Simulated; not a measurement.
**TiGeSb: compression at zero temperature**

An exercise on one series of results from a longer session: the logs are not shown, and one member is left open.

Program: an electronic-structure code. Level of theory: DFT PBEsol, scalar-relativistic, plane waves, PAW. These are calculated values, not measurements.

## The structure to begin with

Symmetry: P4/nmm, No. 129, tetragonal system. Conventional cell: a = 3.674 Å, b = 3.674 Å, c = 8.146 Å, α = 90.00°, β = 90.00°, γ = 90.00°. Ti (site symmetry 4mm) has 4 Ge at 2.73 Å and 5 Sb at 2.83 to 3.00 Å in its first shell of neighbours. Ge (site symmetry -4m2) has 4 Ge at 2.60 Å and 4 Ti at 2.73 Å in its first shell of neighbours. Around Sb (site symmetry 4mm) lie 5 Ti at 2.83 to 3.00 Å and 4 Sb at 3.21 Å.

Structure file:

```cif
data_structure
_symmetry_space_group_name_H-M 'P 1'
_symmetry_Int_Tables_number 1
_cell_length_a 3.6743
_cell_length_b 3.6743
_cell_length_c 8.1457
_cell_angle_alpha 90.000
_cell_angle_beta 90.000
_cell_angle_gamma 90.000
_cell_volume 109.97
loop_
_atom_site_label
_atom_site_type_symbol
_atom_site_fract_x
_atom_site_fract_y
_atom_site_fract_z
_atom_site_occupancy
Ti1 Ti 0.50000 0.00000 0.24761 1
Ti2 Ti 0.00000 0.50000 0.75239 1
Ge1 Ge 0.00000 0.00000 0.00000 1
Ge2 Ge 0.50000 0.50000 0.00000 1
Sb1 Sb 0.50000 0.00000 0.61620 1
Sb2 Sb 0.00000 0.50000 0.38380 1
```

It is the result of an earlier relaxation at this level (volume 18.33 Å³/atom; gap on the mesh: none (metal)).

Set-up of the first run:

The input, input.yaml:

```yaml
crystal:
  lattice:
    - [3.7091797833, 0.0, 0.0]
    - [0.0, 3.7091797833, 0.0]
    - [0.0, 0.0, 8.2229889494]
  atoms:
    - { symbol: Ti, position: [0.5, 0.0, 0.2476095387] }
    - { symbol: Ti, position: [0.0, 0.5, 0.7523904613] }
    - { symbol: Ge, position: [0.0, 0.0, 0.0] }
    - { symbol: Ge, position: [0.5, 0.5, 0.0] }
    - { symbol: Sb, position: [0.5, 0.0, 0.6161977768] }
    - { symbol: Sb, position: [0.0, 0.5, 0.3838022232] }
basis:
  ecutwfc: 420
kpoints:
  mp_grid: { grid: [10, 10, 6] }
hamiltonian:
  xc: pbesol
scf:
  occupations: { method: gaussian, width: 0.1 }
output:
  forces: true
  stress: true
  eigenvalues: true
relax:
  adjacent_minimum: "off"
  f_tol: 0.008
  max_steps: 50
  cell: { stress_tol: 0.08, p_target: -3.0 }
```

Command:

```sh
dft run input.yaml --threads 1 --pin off --max-ram 2560MiB --backend cpu --events-out ev --progress --plain --runs-dir out
```

Steps of the session up to this table: -3 GPa; Target pressure 3 GPa; Relaxing at 8 GPa; 15 GPa; Target pressure 30 GPa; 60 GPa.

One table of the session follows, with a row left open; its other results are not shown here.

Lengths are those of the vectors of the cell that was run:

| P (GPa) | V (Å³/atom) | a (Å) | b (Å) | c (Å) | ΔH (eV/atom) |
| --- | --- | --- | --- | --- | --- |
| -3 | 18.87 | 3.710 | 3.710 | 8.226 | -0.348 |
| 0 | 18.33 | 3.674 | 3.674 | 8.146 | 0.000 |
| 3 | ? | ? | ? | ? | ? |
| 8 | 17.22 | 3.600 | 3.600 | 7.971 | 0.886 |
| 15 | 16.48 | 3.549 | 3.549 | 7.852 | 1.621 |
| 30 | 15.30 | 3.463 | 3.463 | 7.656 | 3.105 |
| 60 | 13.77 | 3.347 | 3.347 | 7.376 | 5.815 |

Estimate the missing values for P (GPa) = 3.

Worked estimate for «V (Å³/atom)». A straight line through the neighbours (0, 18.33) and (8, 17.22) gives 18.33 + (17.22 − 18.33) × (3 − 0) / (8 − 0) = 17.91; a parabola fitted to 4 rows on both sides gives 17.88.

**Answer.** V (Å³/atom): 17.87; a (Å): 3.644; b (Å): 3.644; c (Å): 8.073; ΔH (eV/atom): 0.339. In «V (Å³/atom)» the line misses by +0.04 and the parabola by +0.01.

ΔH is E + PV over the energy at zero pressure; a, b and c are the vectors of the computed cell. 

Cost: 7 timed runs behind this (inputs of 6 atoms) took 1.9 to 3.3 min of wall time each (median 2.7 min), on one thread of Arm Neoverse V1 or Arm Neoverse V2. Among them: PBEsol cell relaxation, 3.3 min. The hosts were shared, so the times are rough. The program was a development build.
